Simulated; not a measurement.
# Ta2C: response to strain

Aim: deform Ta2C (zz strain of +2 %) and compute stress, forces and field gradients with LAPW, PAW and all-electron datasets made for the crystal.

Computed with an electronic-structure code (DFT LDA, scalar-relativistic, unless a step's input says otherwise).

## (1) Starting point

The structure is trigonal, space group P-3m1 (No. 164). Conventional cell: a = 3.106 Å, b = 3.106 Å, c = 4.946 Å, α = 90.00°, β = 90.00°, γ = 120.00°. Ta (site symmetry 3m) is surrounded by 3 C at 2.18 Å. Around C (site symmetry -3m) lie 6 Ta at 2.18 Å.

Structure file:

```cif
data_structure
_symmetry_space_group_name_H-M 'P 1'
_symmetry_Int_Tables_number 1
_cell_length_a 3.1059
_cell_length_b 3.1059
_cell_length_c 4.9464
_cell_angle_alpha 90.000
_cell_angle_beta 90.000
_cell_angle_gamma 120.000
_cell_volume 41.32
loop_
_atom_site_label
_atom_site_type_symbol
_atom_site_fract_x
_atom_site_fract_y
_atom_site_fract_z
_atom_site_occupancy
Ta1 Ta 0.33333 0.66667 0.25201 1
Ta2 Ta 0.66667 0.33333 0.74799 1
C1 C 0.00000 0.00000 0.00000 1
```

Atoms are numbered in the order of the input: Ta1, Ta2, C3.

## (2) After the deformation

Space group P-3m1 before, P-3m1 after.

## (3) All-electron LAPW

Input file input.yaml:

```yaml
crystal:
  lattice:
    - [3.1059007354, 0.0, 0.0]
    - [-1.5529503677, 2.6897889385, 0.0]
    - [0.0, 0.0, 5.045328]
  atoms:
    - { symbol: Ta, position: [0.3333333333, 0.6666666667, 0.25201] }
    - { symbol: Ta, position: [0.6666666667, 0.3333333333, 0.74799] }
    - { symbol: C, position: [0.0, 0.0, 0.0] }
kpoints:
  mp_grid: { grid: [15, 15, 8] }
  band_path:
    path:
      - [0.0, 0.0, 0.0]
      - [0.5, 0.0, 0.0]
      - [0.3333333333, 0.3333333333, 0.0]
      - [0.0, 0.0, 0.0]
      - [0.0, 0.0, 0.5]
      - [0.5, 0.0, 0.5]
      - [0.3333333333, 0.3333333333, 0.5]
      - [0.0, 0.0, 0.5]
      - [0.5, 0.0, 0.5]
    npoints: 5
scf:
  occupations: { method: fermi_dirac, width: 0.03 }
hamiltonian:
  xc: lda
  pseudopotentials: { kind: all_electron, lapw: { basis_error: 0.001 } }
output:
  forces: true
  stress: true
  eigenvalues: true
```

Started as:

```sh
$ dft run input.yaml --threads 1 --pin off --max-ram 4096MiB --backend cpu --events-out ev --progress --plain --runs-dir out
```

Output (excerpt; [...] marks lines left out):

```text
LAPW: plane waves up to 9.430 Å⁻¹, error target 1.0e-3 eV per atom; small_component_spin mean_spin; C in spheres of 0.901 Å, 6 of its electrons in bands, Dirac shells []; Ta in spheres of 1.297 Å, 43 of its electrons in bands, Dirac shells []
[...]
Pseudopotentials: kind: all_electron
Pseudopotential: Ta, LAPW, valence charge 43, Koelling and Harmon's equation, gaussian nucleus
Pseudopotential: C, LAPW, valence charge 6, Koelling and Harmon's equation, gaussian nucleus
Functional definition: SPW92
[...]
Crystal: 3 atoms, lattice volume = 42.150 Å³
Basis set: ecut = 338.802953239418 eV, 603 PW (Γ), exchange–correlation at level 2
Bands: 56, of which v1, the nominal top of the filled ones, is band 46 counted from 1 (45 counted from 0)
Symmetry: 12 space group operations
Space group: P-3m1 (ITA 164), of the structure as read, at distance tolerance 3.5e-5 Å
k-points: 192 of 1800
[...]
SCF iter   1: F=—  HF=-849672.465022 eV  |F-HF|=—  |Δ(HF+E_count)|=         —  Δρ=1.03e-1  dr2=7.16e0  ethr=7.79e-3  ⟨swp⟩=2.0  Hψ=64951  notcnv=0
[...]
the basis was enlarged: its passes take 398.7 KiB over the memory plan, 1 of 1 planned eigensolver slots
[...]
SCF iter  11: F=-849670.078062 eV  HF=-849670.078062 eV  |F-HF|=6.05e-9  |Δ(HF+E_count)|=   6.43e-8  Δρ=3.84e-6  dr2=8.04e-9  ethr=1.55e-10  ⟨swp⟩=2.0  Hψ=31708  notcnv=0
[...]
NSCF: frozen V_eff on 41 k-points
SCF converged after 11 iterations
Free energy (F): -849670.078062 eV
[...]
E sigma→0 (E₀):  -849670.076982 eV
Entropy (-TS):   -0.002160 eV (-0.720 meV/atom)
Fermi energy:    23.048614 eV
[...]
--- Forces (eV/Å), atoms counted from 1 ---
  atom   1  Ta     0.00000000     0.00000000    -0.31849397
  atom   2  Ta     0.00000000    -0.00000000     0.31849397
  atom   3  C      0.00000000    -0.00000000     0.00000000
[...]
--- Stress (GPa, compression-positive) ---
      -10.915080      -0.000000       0.000000
       -0.000000     -10.915080       0.000000
        0.000000       0.000000     -18.646544
  P = ⅓ Tr σ = -13.4922 GPa (-134.922 kbar)
--- Band table (eV; the first three rows and the last of 192) ---
[...]
```

Run time: 88 s. Hardware: 1 thread of Intel Xeon 6975P-C (Granite Rapids), shared host; peak memory 1.1 GiB.

Result: pressure -13.49 GPa; no gap; largest force 0.318 eV/Å.

## (4) Frozen-core PAW

Input file input.yaml:

```yaml
crystal:
  lattice:
    - [3.1059007354, 0.0, 0.0]
    - [-1.5529503677, 2.6897889385, 0.0]
    - [0.0, 0.0, 5.045328]
  atoms:
    - { symbol: Ta, position: [0.3333333333, 0.6666666667, 0.25201] }
    - { symbol: Ta, position: [0.6666666667, 0.3333333333, 0.74799] }
    - { symbol: C, position: [0.0, 0.0, 0.0] }
kpoints:
  mp_grid: { grid: [15, 15, 8] }
scf:
  occupations: { method: fermi_dirac, width: 0.03 }
hamiltonian:
  xc: lda
  pseudopotentials: { kind: paw }
output:
  forces: true
  stress: true
  eigenvalues: true
  efg: { contact_densities: true }
```

Started as:

```sh
$ dft run input.yaml --threads 1 --pin off --max-ram 4096MiB --backend cpu --events-out ev --progress --plain --runs-dir out
```

Output:

```text
Ta: output.efg is read without spin–orbit coupling, which moves field gradients at and beside such atoms by some per cent and up to a factor of two; PAW files take it under magnetization.noncollinear and magnetization.spin_orbit
Engine: dft
Pseudopotentials: kind: paw
Pseudopotential: Ta, paw, valence charge 13, recommended cutoff 420 eV (normal)
Pseudopotential: C, paw, valence charge 4, recommended cutoff 420 eV (normal)
[... 1 set-up line as earlier in the session ...]
  exchange = slater_x
  correlation = pw_c
Crystal: 3 atoms, lattice volume = 42.150 Å³
Basis set: ecut = 420 eV, 833 PW (Γ)
Bands: 19, of which v1, the nominal top of the filled ones, is band 15 counted from 1 (14 counted from 0)
[... 2 set-up lines as earlier in the session ...]
k-points: 192 of 1800
Non-local potential: Ta, projectors of the file, l = 0: 3, l = 1: 2, l = 2: 2, l = 3: 1
Non-local potential: C, projectors of the file, l = 0: 2, l = 1: 2, l = 2: 1
PAW form: soft (Blöchl's): semilocal exchange-correlation on the pseudo side does not see the compensation charge
PAW frozen core: Ta, regenerated for the run's functional, and the local potential with it (the file was generated under x = pbe(κ = 0.804, μ = 0.2195149727645171), c = pbe(β = 0.06672455060314922))
PAW frozen core: C, regenerated for the run's functional, and the local potential with it (the file was generated under x = pbe(κ = 0.804, μ = 0.2195149727645171), c = pbe(β = 0.06672455060314922))
PAW one-centre angular grid: Ta, 590 points (default); XC on 64 Gauss nodes
PAW one-centre angular grid: C, 110 points (default); XC on 64 Gauss nodes
Initial density: superposition of atomic densities (neutral atoms: chi_scale 0, normalization atom), corrected by the library's trained network
Initial wavefunctions: pseudopotential atomic-orbital guess
Functional: x = slater, c = lda
SCF iter   1: F=—  HF=-19610.059125 eV  |F-HF|=—  |Δ(HF+E_count)|=         —  Δρ=6.26e-3  dr2=1.06e-2  ethr=1.77e-3  ⟨swp⟩=6.0  Hψ=16996  notcnv=0
preconditioner: auto → Kerker (q_TF=auto, 2.578 Å⁻¹)  [metal: Δε(μ)=0.055 eV  Ē_g=6.948 eV  σ=0.030 eV  W_gap=0.43  n_scr=10 (ndim 8)  ℏωp=21.4 eV  f_vac=0.000  D(μ)=0.69/eV (n_scr^D=2)]
SCF iter   2: F=—  HF=-19610.056973 eV  |F-HF|=—  |Δ(HF+E_count)|=   2.15e-3  Δρ=3.67e-3  dr2=4.22e-3  ethr=3.54e-5  ⟨swp⟩=1.6  Hψ=5458  notcnv=0
SCF iter   3: F=—  HF=-19610.055886 eV  |F-HF|=—  |Δ(HF+E_count)|=   1.09e-3  Δρ=5.34e-4  dr2=1.19e-4  ethr=1.41e-5  ⟨swp⟩=2.2  Hψ=4290  notcnv=0
SCF iter   4: F=—  HF=-19610.055852 eV  |F-HF|=—  |Δ(HF+E_count)|=   3.47e-5  Δρ=2.12e-4  dr2=1.43e-5  ethr=3.95e-7  ⟨swp⟩=2.1  Hψ=4923  notcnv=0
SCF iter   5: F=—  HF=-19610.055848 eV  |F-HF|=—  |Δ(HF+E_count)|=   3.96e-6  Δρ=3.38e-5  dr2=5.34e-7  ethr=4.77e-8  ⟨swp⟩=2.0  Hψ=4655  notcnv=0
SCF iter   6: F=-19610.055848 eV  HF=-19610.055848 eV  |F-HF|=2.46e-8  |Δ(HF+E_count)|=   8.79e-8  Δρ=8.38e-6  dr2=4.44e-8  ethr=3.33e-10  ⟨swp⟩=5.7  Hψ=15819  notcnv=0
SCF 1 converged in 6 iterations: F = -19610.055848 eV  dr2 = 4.44e-8
SCF converged after 6 iterations
Free energy (F): -19610.055848 eV
Harris-Foulkes:  -19610.055848 eV  (|F-HF|=2.46e-8)
Internal energy: -19610.053696 eV  (E = F + TS)
E sigma→0 (E₀):  -19610.054772 eV
Entropy (-TS):   -0.002151 eV (-0.717 meV/atom)
Fermi energy:    17.732615 eV
--- Per-component energies (eV) ---
  E_band       = -212.714796
  E_kinetic    = 819.700638
  E_local      = -1227.180573  (includes V_loc(G=0)·N_el)
  E_nonlocal   = 66.735084
  E_hartree    = 419.650263
  E_xc         = -481.890933
  E_vxc        = -468.105686  (∫ρ·V_xc dr)
  E_paw        = -16388.921682  (= ΣΔE_a)
  E_vpaw       = -243.163383  (= ΣTr[D̂ρ^β])
  E_aug_tail   = 0.000286  (compensation charges beyond the density's cutoff)
  E_ewald      = -2818.727416
  E_core_change = 0.580638  (= ΣΔE_core)
  E_smearing   = -0.002151  (= −TS)
  E_closure    = -0.000000  (closes the sum)
  Σ components = -19610.055848   (vs F -19610.055848, Δ=0.00e0)
--- Forces (eV/Å), atoms counted from 1 ---
  atom   1  Ta     0.00000000     0.00000000    -0.31545467
  atom   2  Ta     0.00000000    -0.00000000     0.31545467
  atom   3  C      0.00000000     0.00000000     0.00000000
  max |Σ_I F_I| component: 0.00e0 eV/Å
--- Stress (GPa, compression-positive) ---
      -10.899292       0.000000       0.000000
       -0.000000     -10.899292       0.000000
        0.000000       0.000000     -18.604853
  P = ⅓ Tr σ = -13.4678 GPa (-134.678 kbar)
--- PAW observables at the nuclei: V_zz in 10²¹ V/m², potentials from the cell's mean, atoms counted from 1 ---
  atom   1  Ta V_zz =    -5.788908   η = 0.0000   by run symmetry: allowed
            electrostatic potential = -14499.573979 V   contact ρ = 8123697.793171 e/Å³
  atom   2  Ta V_zz =    -5.788908   η = 0.0000   by run symmetry: allowed
            electrostatic potential = -14499.573979 V   contact ρ = 8123697.793171 e/Å³
  atom   3  C  V_zz =    +0.099414   η = 0.0000   by run symmetry: allowed
            electrostatic potential = -429.406362 V   contact ρ = 852.466200 e/Å³
--- Band table (eV; the first three rows and the last of 192) ---
  k-point 0: bands = ["-50.1032", "-50.0466", "-17.0266", "-16.3865", "-16.3865", "-16.2932", "-16.2932", "-16.2441", "4.9885", "10.9972", "14.3196", "14.3196", "14.6925", "17.5478", "18.2084", "18.2084", "18.9594", "18.9594", "20.0314"]
  k-point 1: bands = ["-50.1010", "-50.0488", "-16.9987", "-16.3830", "-16.3830", "-16.2967", "-16.2967", "-16.2755", "5.0484", "10.8818", "14.2848", "14.2848", "14.7935", "17.3882", "18.0825", "18.0825", "19.1025", "19.1025", "20.2434"]
  k-point 2: bands = ["-50.0949", "-50.0549", "-16.9188", "-16.3730", "-16.3730", "-16.3639", "-16.3068", "-16.3068", "5.2005", "10.6022", "14.2052", "14.2052", "15.0741", "17.0059", "17.8210", "17.8210", "19.5511", "19.5511", "20.6570"]
  k-point 191: bands = ["-50.0343", "-50.0343", "-16.8705", "-16.8705", "-16.7793", "-16.7439", "-16.3850", "-16.3850", "6.9736", "12.1162", "12.1162", "13.6748", "16.2392", "16.6620", "16.6620", "18.9090", "20.1491", "20.1491", "22.6757"]
```

Run time: 4.6 s. Hardware: 1 thread of Intel Xeon 6975P-C (Granite Rapids), shared host; peak memory 0.47 GiB.

Read from it: pressure -13.47 GPa; no gap; largest force 0.315 eV/Å; Vzz Ta1 -5.79 (η = 0.00), C3 0.10 (η = 0.00) (10²¹ V/m²).

## (5) Datasets made for this crystal

Changes to input.yaml since step 4:

```diff
@@ -15,3 +15,3 @@
   xc: lda
-  pseudopotentials: { kind: paw }
+  pseudopotentials: { kind: all_electron, datasets: crystal }
 output:
```

Started as:

```sh
$ dft run input.yaml --threads 1 --pin off --max-ram 4096MiB --backend cpu --events-out ev --progress --plain --runs-dir out
```

Output (excerpt; [...] marks lines left out):

```text
[...]
band count auto-derived: 39 (N_el = 58.0; filled up to band 29; 35 by the electrons, moments and atoms)
Ta: output.efg is read without spin–orbit coupling, which moves field gradients at and beside such atoms by some per cent and up to a factor of two; PAW files take it under magnetization.noncollinear and magnetization.spin_orbit
[...]
[... 1 set-up line as earlier in the session ...]
Pseudopotential: Ta, paw, valence charge 27, recommended cutoff 460 eV (normal), Koelling and Harmon's equation, gaussian nucleus
Pseudopotential: C, paw, valence charge 4, recommended cutoff 460 eV (normal), Koelling and Harmon's equation, gaussian nucleus
[... 1 set-up line as earlier in the session ...]
[...]
Crystal: 3 atoms, lattice volume = 42.150 Å³
Basis set: ecut = 460 eV, 941 PW (Γ)
Bands: 39, of which v1, the nominal top of the filled ones, is band 29 counted from 1 (28 counted from 0)
[... 1 set-up line as earlier in the session ...]
[...]
  atom   1  Ta     0.00000000     0.00000000    -0.31804622
  atom   2  Ta     0.00000000    -0.00000000     0.31804622
  atom   3  C      0.00000000    -0.00000000     0.00000000
[...]
--- Stress (GPa, compression-positive) ---
      -10.917581       0.000000       0.000000
        0.000000     -10.917581       0.000000
        0.000000       0.000000     -18.648575
  P = ⅓ Tr σ = -13.4946 GPa (-134.946 kbar)
--- PAW observables at the nuclei: V_zz in 10²¹ V/m², potentials from the cell's mean, atoms counted from 1 ---
  atom   1  Ta V_zz =    -5.707727   η = 0.0000   by run symmetry: allowed
            electrostatic potential = -14493.582494 V   contact ρ = 8119565.975124 e/Å³
  atom   2  Ta V_zz =    -5.707727   η = 0.0000   by run symmetry: allowed
            electrostatic potential = -14493.582494 V   contact ρ = 8119565.975124 e/Å³
  atom   3  C  V_zz =    +0.090569   η = 0.0000   by run symmetry: allowed
            electrostatic potential = -427.344972 V   contact ρ = 852.613322 e/Å³
--- Band table (eV; the first three rows and the last of 192) ---
[...]
```

Wall time 60 s (1 thread of Intel Xeon 6975P-C (Granite Rapids), shared host); peak memory 1.7 GiB.

Read from it: pressure -13.49 GPa; no gap; largest force 0.318 eV/Å; Vzz Ta1 -5.71 (η = 0.00), C3 0.09 (η = 0.00) (10²¹ V/m²).

## (6) Side by side

Stress (GPa, compression positive):

| method | xx | yy | zz | yz | xz | xy |
| --- | --- | --- | --- | --- | --- | --- |
| LAPW | -10.92 | -10.92 | -18.65 | 0.00 | 0.00 | 0.00 |
| PAW | -10.90 | -10.90 | -18.60 | 0.00 | 0.00 | 0.00 |
| crystal datasets | -10.92 | -10.92 | -18.65 | 0.00 | 0.00 | 0.00 |

Forces (eV/Å):

| atom | LAPW x | LAPW y | LAPW z | PAW x | PAW y | PAW z | crystal datasets x | crystal datasets y | crystal datasets z |
| --- | --- | --- | --- | --- | --- | --- | --- | --- | --- |
| Ta1 | 0.000 | 0.000 | -0.318 | 0.000 | 0.000 | -0.315 | 0.000 | 0.000 | -0.318 |
| Ta2 | 0.000 | 0.000 | 0.318 | 0.000 | 0.000 | 0.315 | 0.000 | 0.000 | 0.318 |
| C3 | 0.000 | 0.000 | 0.000 | 0.000 | 0.000 | 0.000 | 0.000 | 0.000 | 0.000 |

```
          method  pressure (GPa)  largest force (eV/Å)  Vzz Ta1 (10²¹ V/m²)  Vzz C3 (10²¹ V/m²)  SCF cycles, by the record's count
            LAPW          -13.49                 0.318                    –                   –                                 11
             PAW          -13.47                 0.315                -5.79                0.10                                  6
crystal datasets          -13.49                 0.318                -5.71                0.09                                 11
```

## (7) What came out

| quantity | value |
| --- | --- |
| pressure | LAPW -13.49, PAW -13.47, crystal datasets -13.49 GPa |
| largest shear or deviatoric stress (LAPW) | 5.15 GPa |

What this shows: The largest part of the stress beyond the pressure is 5.15 GPa in size, in the zz component; the atoms are carried along and not relaxed. No run of the undeformed cell stands beside it, so pressure and stress hold what the given cell had before the change, as far as its symmetry allows. PAW: stress within 0.05 GPa of LAPW, forces within 4 meV/Å. Crystal datasets: stress within 0.01 GPa of LAPW, forces within 1 meV/Å. Spin-orbit coupling is left out, though the cell holds Ta; in elements this heavy it can shift bands and gaps by tenths of an eV.
